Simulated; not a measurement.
Be2C: from supercell energies to defect levels (Co on the Be site)

Method: DFT PBE, scalar-relativistic, plane waves, PAW. (420 eV cutoff, 2×2×2 k-mesh, shifted by half a step, Gaussian smearing of 0.01 eV, collinear spin)

Host crystal, relaxed:

```
Be C
1.0
     0.00000    2.16420    2.16420
     2.16420    0.00000    2.16420
     2.16420    2.16420    0.00000
Be C
2 1
Direct
  0.75000 0.75000 0.75000
  0.25000 0.25000 0.25000
  0.00000 0.00000 0.00000
```

The Co on the Be site was set at (0.750, 0.750, 0.750) of the host cell, in a supercell of 48 sites (324 Å³), relaxed at fixed cell in each charge q. The host's Kohn–Sham gap is 1.17 eV and its static dielectric constant 14.9 (mean). For each charge: the supercell's free energy over the neutral one with q electrons exchanged at the valence band top, F(q) − F(0) + qE_v; the image-charge term; and the term that aligns the potential far from the defect with the host's.

```csv
q,F(q) − F(0) + qE_v (eV),image charge (eV),alignment (eV)
+1,-0.073,0.203,0.492
0,0.000,0.000,0.000
-1,0.895,0.203,-0.510
```

Q: Add the terms and find the levels between neighbouring charges, ε(q/q′) = [A(q′) − A(q)]/(q − q′), with and without the two corrections.

A: A(q): 0.622 eV for +1, 0.000 eV for 0, 0.587 eV for -1.
| level | corrected (eV over E_v) | uncorrected (eV) |
| --- | --- | --- |
| (+1/0) | -0.62 | 0.07 |
| (0/-1) | 0.59 | 0.89 |

As a check, a point charge in a simple cubic cell of this volume has q²αe²/(2εL) = 0.199 q² eV (e² = 14.40 eV Å, α = 2.837, L = 6.87 Å); the shape of the real cell can change it somewhat. The term grows as q², so it pushes donor levels down and acceptor levels up. The program doubts the alignment for q = +1, -1, so levels beside it are uncertain by about that term.

Q: Which of these charges is lowest with the Fermi level at the valence band top, at mid-gap and at the conduction band bottom?

A: The line A(q) + qE_F that lies lowest gives the charge: 0 at E_F = 0.00 eV, 0 at E_F = 0.59 eV, -1 at E_F = 1.17 eV. (+1/0) falls outside this Kohn–Sham gap, so the change of charge isn't reached within it; the real gap is usually wider and may hold a localised level, while a level that comes from a carrier in the host's bands only marks the band edge and moves with it. In charge +1, -1 the cell has partly filled levels, from a carrier spread over the host's bands, a defect level that the small cell broadens into a band, or a degenerate defect level that the symmetric start can't split, so the levels beside it are doubtful. In charge +1 the extra carrier may sit in the host's bands, sampled away from their edge; a term of -0.62 eV would put the level beside it at that edge (it also undoes corrections that don't apply to a spread carrier) and isn't included above. Charges beyond those computed could lie lower near the band edges.

Q: The neutral defect forms at 3.25 eV with atoms taken from and returned to the elements. What are the formation energies at those three Fermi levels, and what share of sites would hold the defect at 1200 K with E_F at mid-gap, if the host still stood at that temperature?

A: E_f = E_f(0) + A(q) + qE_F = 3.25, 3.25, 2.67 eV. In the dilute limit the share is exp(−E_f/k_BT) = exp(−3.250/0.1034) = 2.2×10⁻¹⁴, leaving out degeneracy and vibrational entropy. Both elements stand at their elemental potentials, a limit that the host or competing compounds often put out of reach. The small cell and the narrow Kohn–Sham gap leave errors of tenths of an eV or more, which change the share by orders of magnitude.

Cost: 7 of the runs behind this (inputs of 2 to 48 atoms) took 2.5 to 45 s of wall time each (median 39 s), on 1 to 4 threads of Arm Neoverse V1 (where recorded). Of these: PBE single point, 3.2 s on 4 threads; PBE relaxation (3 runs), 39 to 44 s each on 4 threads. This isn't a like-for-like benchmark. Some machines were shared, so the times are rough. The program was a development build.
